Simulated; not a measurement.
Runs of the program on TlCl. Symmetry: Pm-3m, No. 221, cubic system. The conventional cell has a = 3.834 Å, b = 3.834 Å, c = 3.834 Å, α = 90.00°, β = 90.00°, γ = 90.00°. Tl (site symmetry m-3m) has 8 Cl at 3.32 Å as nearest neighbours. Around Cl (site symmetry m-3m) lie 8 Tl at 3.32 Å.

| task | level | potentials or basis | spin | cell | k mesh | cutoff (eV) | smearing | basis error allowed | gap on the mesh (eV) | pressure (GPa) |
| --- | --- | --- | --- | --- | --- | --- | --- | --- | --- | --- |
| single point | PBE | all-electron LAPW, scalar-relativistic | off | as given | 4 × 4 × 4 | 134 | fermi-dirac 0.04 eV | 0.002 eV/atom | (a) | (b) |
| elastic constants | PBE | all-electron LAPW, scalar-relativistic | off | as given | 5 × 5 × 5 | 156 | fermi-dirac 0.05 eV | 0.001 eV/atom | 2.91 | 1.3 |
| Born charges and dielectric tensor | LDA | all-electron PAW datasets made for the crystal | off | as given | 7 × 7 × 7 | 270 | fixed | - | 2.35 | - |
| band structure | PBE | all-electron LAPW, relativistic spinors | SOC, no magnetisation | as given | 5 × 5 × 5 | 146 | fermi-dirac 0.05 eV | 0.001 eV/atom | - | 1.1 |
| single point | PBE | all-electron LAPW, scalar-relativistic | off | as given | 7 × 7 × 7 | 146 | gaussian 0.019 eV | 0.001 eV/atom | 2.54 | 1.3 |
| relaxation of cell and atoms | PBEsol | all-electron LAPW, scalar-relativistic | off | relaxed | 7 × 7 × 7 | - | fermi-dirac 0.05 eV | 0.001 eV/atom | 2.35 | 0.0 |
| band structure | PBEsol | all-electron LAPW, scalar-relativistic | off | as given | 7 × 7 × 7 | 145 | fermi-dirac 0.05 eV | 0.001 eV/atom | - | -1.3 |

Q: Estimate the missing entries.

A: (a) 2.07; (b) 1.4.

Caveats: spin-orbit coupling is left out, which as a rule narrows the gap of such compounds by several tenths of an eV (some runs); an odd mesh through Γ misses points on the zone boundary, where band edges often lie (some runs); the program warned that the printed levels may be off, so bands, gaps and densities of states are rough (some runs); spin-orbit coupling is left out, which moves the levels of the heavy elements (some runs).

A k mesh can miss the band edges, and rows without SOC leave out spin-orbit coupling on Tl.

The runs don't all hold the same shells in valence.

Timing: 7 timed runs behind this (inputs of 2 atoms) took 2.5 to 33 s of wall time each (median 12 s), on one thread of Arm Neoverse V2. Of these: PBE single point (2 runs), 2.5 to 4.2 s each; PBEsol band structure, 5.7 s; PBEsol cell relaxation, 12 s; PBE elastic-constant run, 20 s; PBE band structure with spin-orbit coupling, 33 s. Launch command: `dft run input.yaml --threads 1 --pin off --max-ram 3072MiB --backend cpu --events-out ev --progress --plain --runs-dir out`. Each time covers all that its run computed. The hosts were shared, so the times are rough. The program was a development build.
